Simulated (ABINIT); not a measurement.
# ZrB (Fm-3m) in ABINIT: reference runs

Reference runs on ZrB: the cell as given and a disturbed copy.

All numbers are computed with ABINIT 10.8.3 (patched build); they aren't measurements. Logs are shortened: lines on timing, memory, paths and dates and some standing lists are left out, and cuts for length are marked. The log counts tension as positive stress, the text compression.

## (1) The structure

The structure is cubic, space group Fm-3m (No. 225). The conventional cell has a = 4.650 Å, b = 4.650 Å, c = 4.650 Å, α = 90.00°, β = 90.00°, γ = 90.00°. Zr (site symmetry m-3m) has 6 B at 2.33 Å as nearest neighbours. B (site symmetry m-3m) has 6 Zr at 2.33 Å as nearest neighbours.

## (2) Single point, PBE

Contents of run.abi:

```
# Pseudopotentials
pp_dirpath "./"
pseudos "Zr.GGA_PBE-JTH.xml, B.GGA_PBE-JTH.xml"

# Structure
structure "poscar:POSCAR"
natom 2

# Plane-wave basis
ecut 17.0
pawecutdg 34.0

# k points
kptopt 1
ngkpt 10 10 10
nshiftk 1
shiftk 0.0 0.0 0.0

# Exchange and correlation
ixc 11

# Bands and occupations
nband 12
occopt 3
tsmear 0.00183747

# SCF cycle
nstep 100
tolvrs 1.0e-9

# Output
iomode 3
prtwf 0
prtden 0
prteig 0
prtebands 0
```

Contents of POSCAR:

```
ZrB
1.0
    0.0000000000      2.3250000000      2.3250000000
    2.3250000000      0.0000000000      2.3250000000
    2.3250000000      2.3250000000      0.0000000000
Zr B
1 1
Direct
    0.0000000000      0.0000000000      0.0000000000  Zr
    0.5000000000      0.5000000000      0.5000000000  B
```

Potentials or basis: JTH PAW PBE v2.0.

Launch:

```sh
> abinit run.abi > log 2>&1
```

run.abo:

```text
.Version 10.8.3 of ABINIT
 Symmetries : space group Fm -3 m (#225); Bravais cF (face-center cubic)
================================================================================
 Values of the parameters that define the memory need of the present run
     intxc =       0    ionmov =       0      iscf =      17    lmnmax =      18
     lnmax =       6     mgfft =      24  mpssoang =       3    mqgrid =    3001
     natom =       2  nloc_mem =       2    nspden =       1   nspinor =       1
    nsppol =       1      nsym =      48    n1xccc =       1    ntypat =       2
    occopt =       3   xclevel =       2
       mpw =         577          nfft =       13824          nkpt =          47
 PAW method is used; the additional fine FFT grid is defined by:
   mgfftf=        36    nfftf =     46656
================================================================================
================================================================================

--------------------------------------------------------------------------------
------------- Echo of variables that govern the present computation ------------
--------------------------------------------------------------------------------
 -outvars: echo values of preprocessed input variables --------
            acell      1.0000000000E+00  1.0000000000E+00  1.0000000000E+00 Bohr
              amu      9.12240000E+01  1.08110000E+01
             ecut      1.70000000E+01 Hartree
              ixc          11
         kptrlatt       10    0    0      0   10    0      0    0   10
          kptrlen      6.21350744E+01
            natom           2
            nband          12
            ngfft          24      24      24
          ngfftdg          36      36      36
             nkpt          47
            nstep         100
             nsym          48
           ntypat           2
           occopt           3
        pawecutdg      3.40000000E+01 Hartree
         pawxcdev           0
           prtden           0
        prtebands           0
           prteig           0
            prtwf           0
            rprim      0.0000000000E+00  4.3936132427E+00  4.3936132427E+00
                       4.3936132427E+00  0.0000000000E+00  4.3936132427E+00
                       4.3936132427E+00  4.3936132427E+00  0.0000000000E+00
          spgroup         225
           tolvrs      1.00000000E-09
           tsmear      1.83747000E-03 Hartree
            typat      1  2
           useylm           1
           xangst      0.0000000000E+00  0.0000000000E+00  0.0000000000E+00
                       2.3250000000E+00  2.3250000000E+00  2.3250000000E+00
            xcart      0.0000000000E+00  0.0000000000E+00  0.0000000000E+00
                       4.3936132427E+00  4.3936132427E+00  4.3936132427E+00
             xred      0.0000000000E+00  0.0000000000E+00  0.0000000000E+00
                       5.0000000000E-01  5.0000000000E-01  5.0000000000E-01
            znucl       40.00000    5.00000

================================================================================

 chkinp: Checking input parameters for consistency.

================================================================================
== DATASET  1 ==================================================================

--- !DatasetInfo
iteration_state: {dtset: 1, }
dimensions: {natom: 2, nkpt: 47, mband: 12, nsppol: 1, nspinor: 1, nspden: 1, mpw: 577, }
cutoff_energies: {ecut:  17.0, pawecutdg:  34.0, }
electrons: {nelect:   1.50000000E+01, charge:   0.00000000E+00, occopt:   3.00000000E+00, tsmear:   1.83747000E-03, }
meta: {optdriver: 0, ionmov: 0, optcell: 0, iscf: 17, paral_kgb: 0, }
...

 Exchange-correlation functional for the present dataset will be:
  GGA: Perdew-Burke-Ernzerhof functional - ixc=11
  J.P.Perdew, K.Burke, M.Ernzerhof, PRL 77, 3865 (1996)

 Real(R)+Recip(G) space primitive vectors, cartesian coordinates (Bohr,Bohr^-1):
 R(1)=  0.0000000  4.3936132  4.3936132  G(1)= -0.1138016  0.1138016  0.1138016
 R(2)=  4.3936132  0.0000000  4.3936132  G(2)=  0.1138016 -0.1138016  0.1138016
 R(3)=  4.3936132  4.3936132  0.0000000  G(3)=  0.1138016  0.1138016 -0.1138016
 Unit cell volume ucvol=  1.6962719E+02 bohr^3
 Angles (23,13,12)=  6.00000000E+01  6.00000000E+01  6.00000000E+01 degrees

 Coarse grid specifications (used for wave-functions):

 getcut: wavevector=  0.0000  0.0000  0.0000  ngfft=  24  24  24
         ecut(hartree)=     17.000   => boxcut(ratio)=   2.08106

 Fine grid specifications (used for densities):

 getcut: wavevector=  0.0000  0.0000  0.0000  ngfft=  36  36  36
         ecut(hartree)=     34.000   => boxcut(ratio)=   2.20730

 getcut : COMMENT -
  Note that boxcut > 2.2 ; recall that boxcut=Gcut(box)/Gcut(sphere) = 2
  is sufficient for exact treatment of convolution.
  Such a large boxcut is a waste : you could raise ecut
  e.g. ecut=   41.413422 Hartrees makes boxcut=2

--- Pseudopotential description ------------------------------------------------
- pspini: atom type   1  psp file is ./Zr.GGA_PBE-JTH.xml
 Pseudopotential format is: paw10
 basis_size (lnmax)=  6 (lmn_size= 18), orbitals=   0   0   1   1   2   2
 Spheres core radius: rc_sph= 2.22030268
 Shapefunction is BESSEL type: shapef(r,l)=aa(1,l)*jl(q(1,l)*r)+aa(2,l)*jl(q(2,l)*r)
 Radius for shape functions =  2.22030268
 Compensation charge density is not taken into account in XC energy/potential

- pspini: atom type   2  psp file is ./B.GGA_PBE-JTH.xml
 Pseudopotential format is: paw10
 basis_size (lnmax)=  4 (lmn_size=  8), orbitals=   0   0   1   1
 Spheres core radius: rc_sph= 1.70616958
 Shapefunction is SIN type: shapef(r)=[sin(pi*r/rshp)/(pi*r/rshp)]**2
 Radius for shape functions =  1.40269776
 Compensation charge density is not taken into account in XC energy/potential

   2.96918609E+02                                ecore*ucvol(ha*bohr**3)
--------------------------------------------------------------------------------

[... 7 lines left out ...]

     iter   Etot(hartree)      deltaE(h)  residm     nres2
 ETOT  1  -50.362882102821    -5.036E+01 3.692E-01 1.353E+01
 ETOT  2  -50.385913609420    -2.303E-02 3.349E-02 9.226E-01
 ETOT  3  -50.385513567387     4.000E-04 9.057E-03 1.430E-01
 ETOT  4  -50.385583689864    -7.012E-05 1.505E-03 1.421E-03
 ETOT  5  -50.385584640730    -9.509E-07 1.860E-03 1.320E-04
 ETOT  6  -50.385584878847    -2.381E-07 2.207E-04 2.043E-06
 ETOT  7  -50.385584871734     7.113E-09 1.902E-04 7.084E-08
 ETOT  8  -50.385584871797    -6.290E-11 1.378E-04 7.494E-09
 ETOT  9  -50.385584871803    -5.933E-12 8.577E-05 5.883E-10

 At SCF step    9       nres2   =  5.88E-10 < tolvrs=  1.00E-09 =>converged.

 Cartesian components of stress tensor (hartree/bohr^3)
  sigma(1 1)= -1.17131233E-03  sigma(3 2)=  0.00000000E+00
  sigma(2 2)= -1.17131233E-03  sigma(3 1)=  0.00000000E+00
  sigma(3 3)= -1.17131233E-03  sigma(2 1)=  0.00000000E+00

--- !ResultsGS
iteration_state: {dtset: 1, }
comment   : Summary of ground state results
lattice_vectors:
- [  0.0000000,   4.3936132,   4.3936132, ]
- [  4.3936132,   0.0000000,   4.3936132, ]
- [  4.3936132,   4.3936132,   0.0000000, ]
lattice_lengths: [   6.21351,    6.21351,    6.21351, ]
lattice_angles: [ 60.000,  60.000,  60.000, ] # degrees, (23, 13, 12)
lattice_volume:   1.6962719E+02
convergence: {deltae: -5.933E-12, res2:  5.883E-10, residm:  8.577E-05, diffor: null, }
etotal    :  -5.03855849E+01
entropy   :   0.00000000E+00
fermie    :   4.12872913E-01
cartesian_stress_tensor: # hartree/bohr^3
- [ -1.17131233E-03,   0.00000000E+00,   0.00000000E+00, ]
- [  0.00000000E+00,  -1.17131233E-03,   0.00000000E+00, ]
- [  0.00000000E+00,   0.00000000E+00,  -1.17131233E-03, ]
pressure_GPa:   3.4461E+01
xred      :
- [  0.0000E+00,   0.0000E+00,   0.0000E+00, Zr]
- [  5.0000E-01,   5.0000E-01,   5.0000E-01,  B]
cartesian_forces: # hartree/bohr
- [ -0.00000000E+00,  -0.00000000E+00,  -0.00000000E+00, ]
- [ -0.00000000E+00,  -0.00000000E+00,  -0.00000000E+00, ]
force_length_stats: {min:   0.00000000E+00, max:   0.00000000E+00, mean:   0.00000000E+00, }
...

 Integrated electronic density in atomic spheres:
 ------------------------------------------------
 Atom  Sphere_radius  Integrated_density
    1        2.22030          9.20039610
    2        1.70617          1.81208073

================================================================================

 ----iterations are completed or convergence reached----

 Mean square residual over all n,k,spin=   32.793E-08; max=  85.772E-06
 reduced coordinates (array xred) for    2 atoms
       0.000000000000      0.000000000000      0.000000000000
       0.500000000000      0.500000000000      0.500000000000
 rms dE/dt=  0.0000E+00; max dE/dt=  0.0000E+00; dE/dt below (all hartree)
    1       0.000000000000      0.000000000000      0.000000000000
    2       0.000000000000      0.000000000000      0.000000000000

 cartesian coordinates (angstrom) at end:
    1      0.00000000000000     0.00000000000000     0.00000000000000
    2      2.32500000000000     2.32500000000000     2.32500000000000

 cartesian forces (hartree/bohr) at end:
    1     -0.00000000000000    -0.00000000000000    -0.00000000000000
    2     -0.00000000000000    -0.00000000000000    -0.00000000000000
 frms,max,avg= 0.0000000E+00 0.0000000E+00   0.000E+00  0.000E+00  0.000E+00 h/b

 cartesian forces (eV/Angstrom) at end:
    1     -0.00000000000000    -0.00000000000000    -0.00000000000000
    2     -0.00000000000000    -0.00000000000000    -0.00000000000000
 frms,max,avg= 0.0000000E+00 0.0000000E+00   0.000E+00  0.000E+00  0.000E+00 e/A
 length scales=  1.000000000000  1.000000000000  1.000000000000 bohr
              =  0.529177210544  0.529177210544  0.529177210544 angstroms
 Fermi (or HOMO) energy (hartree) =   0.41287   Average Vxc (hartree)=  -0.45087
 Eigenvalues (hartree) for nkpt=  47  k points:
 kpt#   1, nband= 12, wtk=  0.00100, kpt=  0.0000  0.0000  0.0000 (reduced coord)
  -1.30612   -0.48811   -0.48811   -0.48811    0.10686    0.48397    0.48397    0.48397
   0.54929    0.54938    0.55311    0.55311
      occupation numbers for kpt#   1
   2.00000    2.00000    2.00000    2.00000    2.00000    0.00000    0.00000    0.00000
   0.00000    0.00000    0.00000    0.00000
 prteigrs : prtvol=0 or 1, do not print more k-points.

--- !EnergyTerms
iteration_state     : {dtset: 1, }
comment             : Components of total free energy in Hartree
kinetic             :  1.40825532839033E+01
hartree             :  6.92542084782916E+00
xc                  : -8.00468585132719E+00
Ewald energy        : -4.43794561536561E+01
psp_core            :  1.75041871537975E+00
local_psp           : -3.21104053443588E+01
PAW spherical_terms :  1.13508979795669E+01
internal            : -5.03852565226630E+01
'-kT*entropy'       : -3.19585307625945E-04
total_energy        : -5.03855761079706E+01
total_energy_eV     : -1.37106137270026E+03
...

--- !EnergyTermsDC
iteration_state     : {dtset: 1, }
comment             : '"Double-counting" decomposition of free energy'
band_energy         : -3.37412925190609E+00
Ewald energy        : -4.43794561536561E+01
psp_core            :  1.75041871537975E+00
xc_dc               : -5.70358568793336E+00
PAW spherical_terms :  1.32148709162047E+00
internal            : -5.03852652864953E+01
'-kT*entropy'       : -3.19585307625945E-04
total_energy_dc     : -5.03855848718030E+01
total_energy_dc_eV  : -1.37106161117629E+03
...

--- !EnergyTermsWithPAWCore
iteration_state     : {dtset: 1, }
comment             : 'Components of total free energy, including PAW core contributions'
Total energy        : -3.62366192759921E+03
Total energy DC     : -3.62366193636304E+03
Total energy (eV)   : -9.86048643367581E+04
Total energy DC (eV): -9.86048645752341E+04
...

 Cartesian components of stress tensor (hartree/bohr^3)
  sigma(1 1)= -1.17131233E-03  sigma(3 2)=  0.00000000E+00
  sigma(2 2)= -1.17131233E-03  sigma(3 1)=  0.00000000E+00
  sigma(3 3)= -1.17131233E-03  sigma(2 1)=  0.00000000E+00

-Cartesian components of stress tensor (GPa)         [Pressure=  3.4461E+01 GPa]
- sigma(1 1)= -3.44611986E+01  sigma(3 2)=  0.00000000E+00
- sigma(2 2)= -3.44611986E+01  sigma(3 1)=  0.00000000E+00
- sigma(3 3)= -3.44611986E+01  sigma(2 1)=  0.00000000E+00

== END DATASET(S) ==============================================================
================================================================================

 -outvars: echo values of variables after computation  --------
            acell      1.0000000000E+00  1.0000000000E+00  1.0000000000E+00 Bohr
           etotal     -5.0385584872E+01
            fcart     -0.0000000000E+00 -0.0000000000E+00 -0.0000000000E+00
                      -0.0000000000E+00 -0.0000000000E+00 -0.0000000000E+00
            rprim      0.0000000000E+00  4.3936132427E+00  4.3936132427E+00
                       4.3936132427E+00  0.0000000000E+00  4.3936132427E+00
                       4.3936132427E+00  4.3936132427E+00  0.0000000000E+00
           strten     -1.1713123340E-03 -1.1713123340E-03 -1.1713123340E-03
                       0.0000000000E+00  0.0000000000E+00  0.0000000000E+00
           xangst      0.0000000000E+00  0.0000000000E+00  0.0000000000E+00
                       2.3250000000E+00  2.3250000000E+00  2.3250000000E+00
             xred      0.0000000000E+00  0.0000000000E+00  0.0000000000E+00
                       5.0000000000E-01  5.0000000000E-01  5.0000000000E-01
 Calculation completed.
```

Wall time 8.5 s (1 thread of Arm Neoverse V2, shared host); peak memory 0.1 GiB.

Results:

- Free energy: -1371.0616 eV
- Pressure: 34.5 GPa
- Band gap on the k mesh: none (metal or under the smearing width)
- Valence electrons inside the program's atomic spheres: Zr 9.20; B 1.81

Caveat: the pressure on the cell as given is tens of GPa.

[end of part 1 of 2]
